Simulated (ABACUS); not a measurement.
# NdTe (Fm-3m) in ABACUS: a series of runs

Runs on NdTe. Level: PBE. Tasks: single point.

Everything below comes from runs of ABACUS 3.10.1. Logs are shortened: lines on timing, memory, paths and dates and some standing lists are left out, and cuts for length are marked.

## (1) The crystal as given

It takes space group Fm-3m (No. 225, cubic). Conventional cell: a = 6.262 Å, b = 6.262 Å, c = 6.262 Å, α = 90.00°, β = 90.00°, γ = 90.00°. Nd (site symmetry m-3m) is surrounded by 6 Te at 3.13 Å. Te (site symmetry m-3m) has 6 Nd at 3.13 Å as nearest neighbours.

## (2) Single point, PBE, collinear spin, ferromagnetic start

Contents of INPUT:

```
INPUT_PARAMETERS
suffix              NdTe
calculation         scf
basis_type          pw
pseudo_dir          ./
symmetry            1
dft_functional      pbe
ecutwfc             83
pseudo_rcut         10
nspin               2
nbands              18
ks_solver           dav
smearing_method     fd
smearing_sigma      0.00367493
scf_thr             1e-08
scf_nmax            100
mixing_type         broyden
mixing_beta         0.4
cal_force           1
cal_stress          1
kpar                4
```

Contents of STRU:

```
ATOMIC_SPECIES
Nd 144.2420 Nd.upf
Te 127.6000 Te.upf

LATTICE_CONSTANT
1.8897261246

LATTICE_VECTORS
0.0000000000 3.1310000000 3.1310000000
3.1310000000 0.0000000000 3.1310000000
3.1310000000 3.1310000000 0.0000000000

ATOMIC_POSITIONS
Direct

Nd
0.0
1
0.0000000000 0.0000000000 0.0000000000 1 1 1 mag 0

Te
0.0
1
0.5000000000 0.5000000000 0.5000000000 1 1 1 mag 0
```

Contents of KPT:

```
K_POINTS
0
Gamma
7 7 7 0 0 0
```

Potentials or basis: PseudoDojo NC SR 0.4.1 PBE standard, lanthanides 3+ (f in core), plane waves.

Command:

```sh
$ OMP_NUM_THREADS=1 mpirun -np 4 abacus > log
```

running log:

```text
ABACUS v3.10.1

               Atomic-orbital Based Ab-initio Computation at UStc

 ------------------------------------------------------------------------------------

 READING GENERAL INFORMATION
                           global_out_dir = OUT.NdTe/
                           global_in_card = INPUT
                               pseudo_dir = ./
                              orbital_dir =
                                    DSIZE = 4
                                    GSIZE = 1

 READING UNITCELL INFORMATION
                                    ntype = 2
                  lattice constant (Bohr) = 1.88973
              lattice constant (Angstrom) = 1

 READING ATOM TYPE 1
                               atom label = Nd
                      L=0, number of zeta = 1
                      L=1, number of zeta = 1
                      L=2, number of zeta = 1
             number of atom for this type = 1
               magnetization of element 1 = 0

 READING ATOM TYPE 2
                               atom label = Te
                      L=0, number of zeta = 1
                      L=1, number of zeta = 1
                      L=2, number of zeta = 1
             number of atom for this type = 1
               magnetization of element 2 = 0
          Autoset magnetism for this atom = 1
          Autoset magnetism for this atom = 1

                        TOTAL ATOM NUMBER = 2
DIRECT COORDINATES
    atom                   x                   y                   z     mag                  vx                  vy                  vz
taud_Nd1            0.0000000000        0.0000000000        0.0000000000  1.0000        0.0000000000        0.0000000000        0.0000000000
taud_Te1            0.5000000000        0.5000000000        0.5000000000  1.0000        0.0000000000        0.0000000000        0.0000000000

                          Volume (Bohr^3) = 414.263
                             Volume (A^3) = 61.3873

 Lattice vectors: (Cartesian coordinate: in unit of a_0)
                   +0              +3.131              +3.131
               +3.131                  +0              +3.131
               +3.131              +3.131                  +0
 Reciprocal vectors: (Cartesian coordinate: in unit of 2 pi/a_0)
            -0.159693           +0.159693           +0.159693
            +0.159693           -0.159693           +0.159693
            +0.159693           +0.159693           -0.159693
 The esolver type has been set to : ksdft_pw

                PAO radial cut off (Bohr) = 10

 Read in pseudopotential file is Nd.upf
                     pseudopotential type = NC
          exchange-correlation functional = PBE
                 nonlocal core correction = 1
                        valence electrons = 11
                                     lmax = 3
                           number of zeta = 4
                     number of projectors = 7
                           L of projector = 0
                           L of projector = 0
[... 198 lines left out ...]
WARNING: norm of atomic wavefunction # 3 of atomic type Te is 0.999974, renormalized

 -------------------------------------------
 SELF-CONSISTENT
 -------------------------------------------
                                 init_chg = atomic

 PW ALGORITHM --------------- ION=   1  ELEC=   1--------------------------------

 Notice: Threshold on eigenvalues was too large.
 hsover_error=0.27 > DRHO=0.0245846
 Origin diag ethr = 0.01
 New diag ethr = 9.1054e-05
          total magnetism (Bohr mag/cell) = 0.218395
       absolute magnetism (Bohr mag/cell) = 0.218578
                        nelec for spin up = 13.6092
                      nelec for spin down = 13.3908

 Density error is 0.0244511586448
                          Error Threshold = 9.1053952066e-05
----------------------------------------------------------
     Energy           Rydberg                 eV
----------------------------------------------------------
 E_KohnSham     -286.3597595082      -3896.1244072212
 E_Harris       -286.2646256329      -3894.8300444449
 E_Fermi        0.9150030026         12.4492545219
----------------------------------------------------------
[... 119 lines left out ...]
 Density error is 9.20929039318e-09
                          Error Threshold = 1.28888753402e-10
----------------------------------------------------------
     Energy           Rydberg                 eV
----------------------------------------------------------
 E_KohnSham     -286.3674856739      -3896.2295270987
 E_KS(sigma->0) -286.3671419900      -3896.2248510386
 E_Harris       -286.3677116809      -3896.2326020809
 E_band         -21.2852577650       -289.6007890027
 E_one_elec     -101.7965509367      -1385.0131294858
 E_Hartree      62.0156624800        843.7663749723
 E_xc           -68.1023482896       -926.5799839196
 E_Ewald        -178.4835615597      -2428.3934365454
 E_entropy(-TS) -0.0006873679        -0.0093521203
 E_descf        0.0000000000         0.0000000000
 E_exx          0.0000000000         0.0000000000
 E_Fermi        0.9168466500         12.4743386329
----------------------------------------------------------

 charge density convergence is achieved
 final etot is -3896.2295271 eV
 EFERMI = 12.474338633 eV

 STATE ENERGY(eV) AND OCCUPATIONS    NSPIN == 2
SPIN UP :
 1/5 kpoint (Cartesian) = 0.0000 0.0000 0.0000 (5209 pws)
       1       -26.5513     0.00291545
       2       -25.3145     0.00291545
       3       -25.3145     0.00291545
       4       -25.2870     0.00291545
       5       -25.2870     0.00291545
       6       -25.2870     0.00291545
[... 78 lines left out ...]
       5       -25.2867      0.0174927
       6       -25.2867      0.0174927
[... 10 lines left out ...]
      17        13.0835    8.94383e-08
      18        13.6217    1.89363e-12

SPIN DOWN :
 1/5 kpoint (Cartesian) = 0.0000 0.0000 0.0000 (5209 pws)
       1       -26.5512     0.00291545
       2       -25.3145     0.00291545
       3       -25.3145     0.00291545
       4       -25.2870     0.00291545
       5       -25.2870     0.00291545
       6       -25.2870     0.00291545
[... 10 lines left out ...]
      17        12.7540    1.08079e-05
      18        13.9673    3.14212e-16

[... levels at 4 further k points ...]

------------------------------------------------------------------------------------------
 TOTAL-FORCE (eV/Angstrom)
------------------------------------------------------------------------------------------
                       Nd1         0.0000000000         0.0000000000         0.0000000000
                       Te1         0.0000000000         0.0000000000         0.0000000000
------------------------------------------------------------------------------------------

----------------------------------------------------------------
 TOTAL-STRESS (KBAR)
----------------------------------------------------------------
        27.9572490396        -0.0000000000        -0.0000000000
        -0.0000000000        27.9572490396         0.0000000000
        -0.0000000000         0.0000000000        27.9572490396
----------------------------------------------------------------
 TOTAL-PRESSURE: 27.957249 KBAR

 --------------------------------------------
 !FINAL_ETOT_IS -3896.2295270987460754 eV
 --------------------------------------------
```

Wall time 23 s (4 MPI ranks of Intel Xeon Platinum 8375C at 2.90GHz (Ice Lake), shared host); peak memory 0.6 GiB.

Results:

```
Free energy            : -3896.2295 eV
Band gap on the k mesh : none (metal or under the smearing width)
Net moment             : 0.00 μB per cell
Absolute moment        : 0.00 μB per cell
```

Levels at points of the mesh, in eV from the Fermi level:
Spin up:
| k point | band 12 | band 13 | band 14 | band 15 | band 16 | band 17 |
| --- | --- | --- | --- | --- | --- | --- |
| (0.00, 0.00, 0.00) | -2.15 | -0.36 | -0.36 | -0.36 | 0.28 | 0.28 |
Spin down:
| k point | band 12 | band 13 | band 14 | band 15 | band 16 | band 17 |
| --- | --- | --- | --- | --- | --- | --- |
| (0.00, 0.00, 0.00) | -2.15 | -0.36 | -0.36 | -0.36 | 0.28 | 0.28 |

Caveat: the magnetic or orbital state may not be the lowest; all typed moments are zero, and the program then starts from 1 μB on every atom; spin-orbit coupling is left out, which moves the levels of the heavy elements; the 4f electrons are frozen in the core as for a trivalent ion, so they carry no moment and show no levels. The state reached can hang on the start; a lower one may exist.

## (3) Single point, PBE, collinear spin, ferromagnetic start (atoms moved at random, drawn with an rms of 0.05 Å)

INPUT, as its differences from that of step 2:

```diff
@@ -20,2 +20,4 @@
 cal_stress          1
-kpar                4
+out_chg             1
+out_pot             2
+out_elf             1
```

STRU, as its differences from that of step 2:

```diff
@@ -18,3 +18,3 @@
 1
-0.0000000000 0.0000000000 0.0000000000 1 1 1 mag 0
+0.0061900000 0.0006200000 -0.0096790000 1 1 1 mag 0
 
@@ -23,2 +23,2 @@
 1
-0.5000000000 0.5000000000 0.5000000000 1 1 1 mag 0
+0.5012620000 0.4989380000 0.5035870000 1 1 1 mag 0
```

KPT is that of step 2.

Potentials or basis: PseudoDojo NC SR 0.4.1 PBE standard, lanthanides 3+ (f in core), plane waves.

Command:

```sh
$ OMP_NUM_THREADS=1 mpirun -np 4 abacus > log
```

Wall time 2.9 min (4 MPI ranks of Intel Xeon Platinum 8375C at 2.90GHz (Ice Lake), shared host); peak memory 0.92 GiB.

Results (log left out):

```
Free energy            : -3896.2345 eV
Largest force          : 0.307 eV/Å
Band gap on the k mesh : none (metal or under the smearing width)
Net moment             : 0.00 μB per cell
Absolute moment        : 0.00 μB per cell
```

Forces on the atoms (eV/Å):
```
Nd   0.227  0.163 -0.129
Te  -0.227 -0.163  0.129
```

Caveat: the magnetic or orbital state may not be the lowest; all typed moments are zero, and the program then starts from 1 μB on every atom; there are fewer bands than atomic start orbitals, so a level may be missed at k points of high symmetry; spin-orbit coupling is left out, which moves the levels of the heavy elements; the 4f electrons are frozen in the core as for a trivalent ion, so they carry no moment and show no levels. The state reached can hang on the start; a lower one may exist.
